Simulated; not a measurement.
A plane-wave DFT run (scalar-relativistic PAW potentials unless the input names others): input and command.

```yaml
crystal:
  lattice:
    - [3.579262952, 0.0, 0.0]
    - [-1.789631476, 3.0997326433, 0.0]
    - [0.0, 0.0, 4.53369037]
  atoms:
    - { symbol: Pt, position: [0.0, 0.0, 0.0] }
    - { symbol: S, position: [0.3333333333, 0.6666666667, 0.2650336697] }
    - { symbol: S, position: [0.6666666667, 0.3333333333, 0.7349663303] }
basis:
  ecutwfc: 420
  ecutrho_ratio: 2
kpoints:
  mp_grid: { grid: [12, 12, 8] }
hamiltonian:
  xc: pbe
  dispersion: d3bj
scf:
  occupations: { method: gaussian, width: 0.01 }
  max_iter: 50
output:
  forces: true
  eigenvalues: true
  stress: true
```

```bash
dft run input.yaml --threads 1 --pin off --max-ram 2560MiB --backend cpu --events-out ev --progress --plain --runs-dir out
```

Abridged log:
```
Warning: basis.ecutrho_ratio = 2 (ecutrho = 840 eV) is below the records' recommended 1680 eV
Basis set: ecut = 420 eV, 969 PW (Γ), exchange–correlation on 40×40×60 points (8 copies of the dense FFT grid, shifted against one another)
Bands: 19, of which v1, the nominal top of the filled ones, is band 15 counted from 1 (14 counted from 0)
Symmetry: 12 space group operations
k-points: 131 of 1152
SCF iter   1: F=—  HF=-14329.461291 eV  |F-HF|=—  |Δ(HF+E_count)|=         —  Δρ=3.71e-3  dr2=3.77e-3  ethr=1.77e-3  ⟨swp⟩=6.0  Hψ=12965  notcnv=0
SCF iter   2: F=—  HF=-14329.461651 eV  |F-HF|=—  |Δ(HF+E_count)|=   3.61e-4  Δρ=1.80e-3  dr2=8.78e-4  ethr=1.26e-5  ⟨swp⟩=2.1  Hψ=5459  notcnv=0  defer=1
SCF iter   3: F=—  HF=-14329.461848 eV  |F-HF|=—  |Δ(HF+E_count)|=   1.97e-4  Δρ=2.38e-4  dr2=1.89e-5  ethr=2.93e-6  ⟨swp⟩=2.0  Hψ=4314  notcnv=0  defer=1
SCF iter   4: F=—  HF=-14329.461827 eV  |F-HF|=—  |Δ(HF+E_count)|=   2.15e-5  Δρ=6.04e-5  dr2=1.21e-6  ethr=6.30e-8  ⟨swp⟩=2.2  Hψ=3750  notcnv=0  defer=1
SCF iter   5: F=-14329.461828 eV  HF=-14329.461828 eV  |F-HF|=3.67e-8  |Δ(HF+E_count)|=   1.02e-6  Δρ=1.18e-5  dr2=5.36e-8  ethr=4.03e-9  ⟨swp⟩=2.0  Hψ=3805  notcnv=0  defer=1
SCF iter   6: F=-14329.461828 eV  HF=-14329.461828 eV  |F-HF|=1.22e-9  |Δ(HF+E_count)|=   4.77e-8  Δρ=1.84e-6  dr2=2.10e-9  ethr=1.79e-10  ⟨swp⟩=2.0  Hψ=8905  notcnv=0
SCF 1 converged in 6 iterations: F = -14329.461828 eV  dr2 = 2.10e-9
SCF converged after 6 iterations
Free energy (F): -14329.461828 eV
Harris-Foulkes:  -14329.461828 eV  (|F-HF|=1.22e-9)
Internal energy: -14329.461810 eV  (E = F + TS)
E sigma→0 (E₀):  -14329.461819 eV
Entropy (-TS):   -0.000018 eV (-0.006 meV/atom)
Fermi energy:    13.041253 eV
  E_disp       = -1.399197  (pairwise vdW)
--- Forces (eV/Å), atoms counted from 1 ---
  atom   1  Pt     0.00000000     0.00000000     0.00000000
  atom   2  S      0.00000000     0.00000000     0.00543658
  atom   3  S      0.00000000     0.00000000    -0.00543658
--- Stress (GPa, compression-positive) ---
        1.382075       0.000000       0.000000
        0.000000       1.382075       0.000000
        0.000000       0.000000       1.495564
  P = ⅓ Tr σ = 1.4199 GPa (14.199 kbar)
settings of this run that can trade accuracy for cost: basis.ecutrho_ratio < 4. Do not mix this run's numbers with those of runs without the same settings; the input reference describes each key
```

One setting here is unusual or wrong in general: a density cutoff too low for products of the waves, which reach up to 4 times the waves' cutoff (basis.ecutrho_ratio: not typed → 2). For this cell it did little harm to the result: the run converged in 6 SCF iterations with an energy at zero smearing 0.16 meV/atom below the reference's, pressure 1.42 GPa, largest force 0.005 eV/Å, no gap on the mesh. A reference run on usual settings, whose relaxation ended at this geometry, converged, and the end of its own relaxation has pressure 1.41 GPa, largest force 0.005 eV/Å, no gap on the mesh (its cell was held, or driven to that pressure on purpose).

The run took 3.9 s on 1 thread of Intel(R) Xeon(R) 6975P-C (Granite Rapids) (shared host), peak memory 0.46 GiB.